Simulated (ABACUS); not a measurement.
The system is YSb.

```
Sb Y
1.0
     0.00000    3.09500    3.09500
     3.09500    0.00000    3.09500
     3.09500    3.09500    0.00000
Sb Y
1 1
Direct
  0.00000 0.00000 0.00000
  0.50000 0.50000 0.50000
```

* Program: ABACUS 3.10.1
* Task: single point
* Functional: PBE
* Potentials or basis: PseudoDojo NC SR 0.4.1 PBE standard
* Cutoff: 1102 eV
* Density cutoff: 4408 eV
* Basis: plane waves
* k mesh: 8 × 8 × 8
* Occupations: fermi-dirac, width 0.05 eV
* Spin: no spin polarisation

On this cell: pressure 0.4 GPa; largest force zero by symmetry; band gap on the k mesh none (metal or under the smearing width).

The same run follows on a disturbed copy (atoms moved at random, drawn with an rms of 0.05 Å):

```
Sb Y
1.0
     0.00000    3.09500    3.09500
     3.09500    0.00000    3.09500
     3.09500    3.09500    0.00000
Sb Y
1 1
Cartesian
  -0.0120 -0.0317 -0.0139
  3.1094 3.1254 3.1052
```

**Question.** What does the disturbed cell give?

**Answer.** The energy (extrapolated to zero smearing) moves by +6.4 meV/atom; pressure 0.6 GPa; largest force 0.354 eV/Å; band gap on the k mesh none (metal or under the smearing width).

Forces in eV/Å, atoms in the order of the input:
```
Sb   0.129  0.308  0.118
Y   -0.129 -0.308 -0.118
```

Stress tensor (GPa, compression positive):
```
 0.48 -0.05 -0.02
-0.05  0.71 -0.05
-0.02 -0.05  0.47
```

Of two timed runs behind this (PBE single point; inputs of 2 atoms), the shorter needed 8.7 s of wall time and the longer 59 s, on 4 MPI ranks of Intel Xeon 6975P-C (Granite Rapids). Launch command: `OMP_NUM_THREADS=1 mpirun -np 4 abacus > log`. The hosts were shared with other jobs, which can slow a run.
